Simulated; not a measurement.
Runs of the program on CuF2. It takes space group P2_1/c (No. 14, monoclinic). The conventional cell has a = 3.320 Å, b = 4.540 Å, c = 5.343 Å, α = 90.00°, β = 121.44°, γ = 90.00°. Around Cu (site symmetry -1) lie 4 F at 1.91 to 1.93 Å. Around F (site symmetry 1) lie 2 Cu at 1.91 to 1.93 Å.

| task | level | U | cell | k mesh | cutoff (eV) | points for each segment of the path | hubbard projectors | double counting | mesh quality | gap on the mesh (eV) | pressure (GPa) | relaxed volume (Å³/atom) | largest force (eV/Å) |
| --- | --- | --- | --- | --- | --- | --- | --- | --- | --- | --- | --- | --- | --- |
| relaxation of cell and atoms | r2SCAN | - | relaxed | 9 × 6 × 6 | 500 | - | - | - | not flagged | none | 0.0 | 11.42 | - |
| band structure | PBEsol | - | as given | 9 × 6 × 6 | 420 | 14 | - | - | not flagged | none | -0.8 | - | (d) |
| band structure | LDA | - | as given | 9 × 6 × 6 | 420 | 14 | - | - | not flagged | none | -7.0 | - | (b) |
| band structure | PBEsol+U | Cu d U = 1 eV | as given | 9 × 6 × 6 | 420 | 14 | ortho-atomic (the default) | fll (the default) | not flagged | none | -0.8 | - | 0.25 |
| band structure | PBEsol+U | Cu d U = 4 eV | as given | 9 × 6 × 6 | 420 | 14 | ortho-atomic (the default) | fll (the default) | not flagged | none | -0.5 | - | 0.27 |
| band structure | HSE06 | - | as given | 6 × 4 × 4 | 420 | 4 | - | - | coarse | none | - | - | (c) |
| relaxation of cell and atoms | PBEsol | - | relaxed | 9 × 6 × 6 | 420 | - | - | - | not flagged | none | 0.0 | 11.37 | - |
| band structure | PBEsol+U | Cu d U = 2 eV | as given | 9 × 6 × 6 | 420 | 14 | ortho-atomic (the default) | fll (the default) | not flagged | none | -0.8 | - | 0.27 |
| band structure | PBEsol+U | Cu d U = 5 eV | as given | 9 × 6 × 6 | 420 | 14 | ortho-atomic (the default) | fll (the default) | not flagged | none | (a) | - | 0.27 |
| single point | PBE0 | - | as given | 6 × 4 × 4 | 420 | - | - | - | coarse | none | - | - | 0.44 |
| band structure | PBEsol+U | Cu d U = 8 eV | as given | 9 × 6 × 6 | 420 | 14 | ortho-atomic (the default) | fll (the default) | not flagged | none | 0.4 | - | 0.24 |
| density of states | PBEsol | - | as given | 8 × 6 × 6 | 420 | - | - | - | not flagged | none | -0.8 | - | 0.22 |

Alike in all rows: potentials or basis built-in PAW; no spin polarisation; smearing fermi-dirac 0.05 eV.

**Question.** Fill in the values left out.

**Answer.** (a) -0.3; (b) 0.26; (c) 0.41; (d) 0.23.

Caveats: some runs use coarse meshes; the run has no spin polarisation; the PAW data sets come from PBE, with cores solved anew for the run's functional, which leaves a small shift of forces and pressure; semilocal functionals often make such compounds metallic where correlation or magnetic order opens a gap, which also shifts bond lengths (some runs); U without spin polarisation on a metal has little footing (some runs); the plane-wave basis is chosen anew once the cell has moved, so the energies of steps on either side of that aren't comparable (some runs); the density of states is complete only up to the lowest level of the last band computed (some runs).

A k mesh can miss the band edges.

A gap of «none» marks a metal or a gap under the smearing width.

Not every run made on this cell is shown here.

Time and hardware: 12 timed runs behind this (inputs of 6 atoms) took 5.7 s to 4.7 min of wall time each (median 23 s), on 2 threads of various AMD EPYC and Arm Neoverse processors, plus one NVIDIA H100 GPU for 2 of the runs. Of these: PBEsol band structure, 5.7 s on 2 threads; PBEsol+U band structure (5 runs), 6.7 to 8.1 s each on 2 threads; LDA band structure, 38 s on 2 threads; PBEsol cell relaxation, 1.8 min on 2 threads; HSE06 band structure, 1.8 min on one NVIDIA H100 GPU, with 2 threads; r2SCAN cell relaxation, 4.7 min on 2 threads. Launch command of the longest: `dft run input.yaml --threads 2 --pin off --max-ram 5632MiB --backend cpu --events-out ev --progress --plain --runs-dir out`. This isn't a like-for-like benchmark. The hosts were shared, and the program was a development build.
